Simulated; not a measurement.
Input and command of a plane-wave DFT calculation:

```yaml
crystal:
  lattice:
    - [4.6255804203, 0.0, 0.0]
    - [0.0, 6.5415585642, 0.0]
    - [0.0, 0.0, 25.9383706304]
  atoms:
    - { symbol: Sn, position: [0.5, 0.0, 0.3276998437] }
    - { symbol: Sn, position: [0.0, 0.25, 0.3276998437] }
    - { symbol: Sn, position: [0.0, 0.5, 0.416864666] }
    - { symbol: Sn, position: [0.5, 0.75, 0.416864666] }
    - { symbol: Sn, position: [0.5, -0.0008212286, 0.5077593924] }
    - { symbol: Sn, position: [0.0, 0.2508212286, 0.5077593924] }
    - { symbol: Sn, position: [0.0, 0.5006201614, 0.5966396209] }
    - { symbol: Sn, position: [0.5, 0.7493798386, 0.5966396209] }
    - { symbol: C, position: [0.0, -0.0002067205, 0.5619419904] }
basis:
  ecutwfc: 420
kpoints:
  mp_grid: { grid: [6, 5, 1] }
hamiltonian:
  xc: pbesol
scf:
  occupations: { method: gaussian, width: 0.1 }
output:
  forces: true
  eigenvalues: true
  write_density: true
  write_potential: true
  elf: true
  volumetric_format: npy
relax:
  adjacent_minimum: "off"
  f_tol: 0.03
  max_steps: 70
  constraints: [{ sites: [0, 1, 2, 3] }]
efield:
  axis: 3
  dipole_correction: true
  ramp_width: 0.04
```

```bash
dft run input.yaml --threads 2 --pin off --max-ram 5120MiB --backend cpu --events-out ev --progress --plain --runs-dir out
```

Processor: Arm Neoverse V1, 2 threads, on a host shared with other jobs.

**Question.** How long does it run, and how much memory does it take?

**Answer.** About 12 min on 2 threads of Arm Neoverse V1 (shared host), peak memory 1.3 GiB. It solves 70 bands at 12 k points (the mesh reduced by symmetry) with about 15333 plane waves, in 95 SCF iterations over 17 ionic steps.
